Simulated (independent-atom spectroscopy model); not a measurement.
# GaBO₃: calculated X-ray and electron spectroscopy data

Density 5.003 g/cm³ (from a cell in the Crystallography Open Database); formula mass 129 g/mol; mass fractions Ga 54.2 %, B 8.4 %, O 37.3 %.

**Microprobe k-ratios.** k-ratios are calculated against notional pure-element standards by Monte Carlo with 8000 tracks; absorption is included, secondary fluorescence is not, and H to Be give no line. Absorption of lines under 1 keV comes from tables that are poor there, so their k-ratios are uncertain by tens of per cent; lines near an edge of the matrix are ill-defined too.

Beam 15 keV at normal incidence, take-off angle 40°.

```csv
line,mass share (%),k-ratio,k / mass fraction,escaping fraction,mean depth (nm)
Ga Lα,54.2,0.389,0.72,0.57,370
B Kα,8.4,0.0158,0.19,0.05,400
O Kα,37.3,0.213,0.57,0.34,390
```

**Electron backscattering and penetration.** Simulated by single-scattering Monte Carlo in a thick homogeneous target (6000 tracks per energy, so values carry statistical noise): Dirac partial-wave elastic cross sections of free atoms and continuous slowing down by the Joy-Luo formula, without straggling or secondary electrons. Tracks are followed down to 3 % of the beam energy or 100 eV, whichever is larger.

Beam tilt 70° from the normal.

| beam (keV) | backscatter coefficient | mean exit energy / beam energy | depth holding 99 % of tracks (nm) | median deposition depth (nm) | radius holding 90 % of exits (nm) |
| --- | --- | --- | --- | --- | --- |
| 2 | 0.47 | 0.72 | 34 | 7.1 | 26 |
| 3 | 0.50 | 0.74 | 64 | 14 | 48 |
| 10 | 0.51 | 0.77 | 470 | 110 | 330 |

Cost: of two timed runs behind this (inputs of 10 atoms), the shorter took 0.3 s of wall time and the longer 0.44 s, on one thread of Intel Xeon at 2.6 GHz (Ice Lake). The hosts were shared with other jobs.
